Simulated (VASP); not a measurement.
A run of VASP 6.6.1 is set up as follows.

Contents of INCAR:

```
  PREC = Accurate
  ENCUT = 520
  EDIFF = 1E-6
  ISMEAR = 0
  SIGMA = 0.1
  LREAL = F
  LASPH = T
  NELM = 100
  ALGO = Fast
  ISIF = 2
  LWAVE = F
  LCHARG = F
  GGA = PE
  NBANDS = 16
```

KPOINTS

```
Automatic mesh
0
Gamma
  6 6 4
```

File POSCAR:

```
BeTe
1.0
    3.9966375506      0.0000000000      0.0000000000
   -1.9983187753      3.4611896486      0.0000000000
    0.0000000000      0.0000000000      6.5867710000
Be Te
2 2
Direct
    0.6666666700      0.3333333300      0.5004330000
    0.3333333300      0.6666666700      0.0004330000
    0.6666666700      0.3333333300      0.8745680000
    0.3333333300      0.6666666700      0.3745680000
```

Potentials or basis: VASP PAW PBE potentials, release 64 (Be, Te).

The run is started by

```bash
$ cat potpaw_PBE.64/Be/POTCAR potpaw_PBE.64/Te/POTCAR > POTCAR
$ mpirun -np 1 vasp_std > vasp.out
```

(1) Estimate the largest force.

(2) What does it give for the band gap on the k mesh?

(3) Predict the pressure.

## Answers

(1) 0.011 eV/Å.

(2) 2.23 eV, indirect (least direct gap 2.71 eV).

(3) 0.0 GPa.

Caveat: spin-orbit coupling is left out, which moves the levels of the heavy elements.

The PBE single point behind this (4 atoms in its input) took 14 s (wall time) on one MPI rank of Intel Xeon 6975P-C (Granite Rapids). The host was shared, so the time is rough.
